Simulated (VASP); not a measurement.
Here is a VASP 6.6.1 calculation.

INCAR

```
PREC = Accurate
ENCUT = 520
EDIFF = 1E-6
ISMEAR = 0
SIGMA = 0.05
LREAL = F
LASPH = T
NELM = 100
ALGO = Fast
ISIF = 2
LWAVE = F
LCHARG = T
GGA = PS
LELF = T
LVHAR = T
NBANDS = 30
```

KPOINTS

```
regular mesh
0
Gamma
  6 6 6
```

The input POSCAR:

```
CsPbF3
1.0
    5.0135400000      0.0000000000      0.0000000000
    0.0000000000      5.0135400000      0.0000000000
    0.0000000000      0.0000000000      5.0135400000
Cs Pb F
1 1 3
Direct
    0.5000000000      0.5000000000      0.5000000000
    0.0000000000      0.0000000000      0.0000000000
    0.5000000000      0.0000000000      0.0000000000
    0.0000000000      0.5000000000      0.0000000000
    0.0000000000      0.0000000000      0.5000000000
```

Potentials or basis: VASP PAW PBE potentials, release 64 (Cs_sv, Pb_d, F).

Launch:

```console
$ cat potpaw_PBE.64/Cs_sv/POTCAR potpaw_PBE.64/Pb_d/POTCAR potpaw_PBE.64/F/POTCAR > POTCAR
$ mpirun -np 1 vasp_std > vasp.out
```

(1) Estimate the band gap on the k mesh.

(2) What does it give for the pressure?

## Answers

(1) 3.07 eV, direct.

(2) -4.2 GPa.

Caveat: the PAW data sets were made with another functional, which shifts forces and pressure a little; spin-orbit coupling is left out, which as a rule narrows the gap of such compounds by several tenths of an eV.

The PBEsol single point behind this (5 atoms in its input) needed 3.5 min on one MPI rank of AMD EPYC 7R43 (Zen 3). The host was shared with other jobs.
